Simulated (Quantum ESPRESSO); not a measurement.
Runs of Quantum ESPRESSO 7.5 on LaS. It takes space group Fm-3m (No. 225, cubic). The conventional cell has a = 5.854 Å, b = 5.854 Å, c = 5.854 Å, α = 90.00°, β = 90.00°, γ = 90.00°. Around La (site symmetry m-3m) lie 6 S at 2.93 Å. S (site symmetry m-3m) has 6 La at 2.93 Å as nearest neighbours. 

| task | level | potentials or basis | cell | cutoff (eV) | smearing | form of the LDA correlation | q mesh | gap on the mesh (eV) | pressure (GPa) | V0 of scaled cells (Å³/atom) | B0 (GPa) |
| --- | --- | --- | --- | --- | --- | --- | --- | --- | --- | --- | --- |
| phonon dispersion | LDA | GBRV 1.5 LDA | relaxed | 612 | cold 0.2 eV | PZ81 | 2 × 2 × 2 | none | 0.0 | - | - |
| band structure | LDA | GBRV 1.5 LDA | as given | 612 | fermi-dirac 0.05 eV | PZ81 | - | none | -3.8 | - | - |
| phonons | PBEsol | GBRV 1.5 PBEsol | relaxed | 612 | gaussian 0.2 eV | - | - | none | 0.0 | - | - |
| band structure | PBEsol | GBRV 1.5 PBEsol | as given | 612 | fermi-dirac 0.05 eV | - | - | none | -2.1 | - | - |
| equation of state | PBEsol | GBRV 1.5 PBEsol | as given | 612 | fermi-dirac 0.05 eV | - | - | - | - | (b) | 90 |
| equation of state | PBEsol | PseudoDojo 0.4.1 SR PBEsol standard | as given | 1497 | fermi-dirac 0.05 eV | - | - | - | - | 24.44 | 90 |
| phonons | LDA | GBRV 1.5 LDA | relaxed | 612 | cold 0.272 eV | PZ81 | - | none | 0.0 | - | - |
| equation of state | LDA | GBRV 1.5 LDA | as given | 612 | fermi-dirac 0.05 eV | PZ81 | - | - | - | (a) | 96 |

Alike in all rows: no spin polarisation; k mesh 8 × 8 × 8.

Task: Estimate the missing entries.

Result: (a) 24.02; (b) 24.48.

Caveats: some levels on the path didn't converge (some runs).

A k mesh can miss the band edges, and the runs leave out spin-orbit coupling on La.

A gap of «none» marks a metal or a gap under the smearing width.

Not every run made on this cell is shown here.

Run times: 8 timed runs behind this needed 51 s to 17 min of wall time each (median 6.6 min), on 1 to 2 threads or MPI ranks of various Arm Neoverse and Intel Xeon processors. Of these: PBEsol band structure (2 atoms), 51 s on 2 MPI ranks; LDA band structure (2 atoms), 66 s on 2 MPI ranks; LDA equation of state (2 atoms), 4.3 min on 2 MPI ranks; PBEsol equation of state (2 runs, 2 atoms), 3.4 to 13 min each on 1 to 2 threads or MPI ranks; PBEsol phonon run, 8.9 min on one thread; LDA phonon run, 10 min on one thread. Each time covers all that its run computed. The hosts were shared, so the times are rough.
